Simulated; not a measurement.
**Does this entry for Ti3O5 lie near equilibrium?**

The cell is a structure deposited in the COD.

Space group Cmcm (No. 63); a = 3.7470, b = 9.4650, c = 9.7150 Å.

| site | Wyckoff | site symmetry | x | y | z |
| --- | --- | --- | --- | --- | --- |
| Ti1 | 8f | m.. | 0.5000 | 0.6320 | 0.5610 |
| Ti5 | 4c | m2m | 0.5000 | 0.6950 | 0.2500 |
| O7 | 8f | m.. | 0.5000 | 0.8040 | 0.0620 |
| O11 | 8f | m.. | 0.5000 | 0.5430 | 0.1160 |
| O15 | 4c | m2m | 0.5000 | 0.2770 | 0.2500 |

One atom of each set is listed; the run and its k-mesh use a cell of 16 atoms with edges of 5.09, 5.09, 9.71 Å.

Level of theory: DFT, PBE, plane waves and PAW (field gradients read without the response of the frozen cores, which leaves them typically 4 to 6 % off), scalar-relativistic, 420 eV cutoff, Γ-centred 10×10×4 k-points, Fermi–Dirac smearing 0.05 eV.

Question: Do the atoms and the cell lie near the calculated equilibrium?

Answer: No. The largest force is 3.3 eV/Å, on atom 1 (Ti: 6 O at 1.74–2.03 Å), and the pressure is 24.5 GPa, with principal stresses up to 37 GPa in size. Such values can come from a cell under pressure, imprecise or misplaced coordinates, missing atoms or a wrong setting of the space group; the run alone doesn't tell which, and gradients calculated on this entry can't be taken for those of the compound at ambient conditions.

The run behind this (16 atoms in its input) needed 3.5 min of wall time on one thread of Arm Neoverse N1, with a peak memory of 1.1 GiB. Launch command: `dft run input.yaml --threads 1 --pin off --max-ram 3072MiB --backend cpu --events-out ev --progress --plain --runs-dir out`. The host was shared with other jobs. The program was a development build.
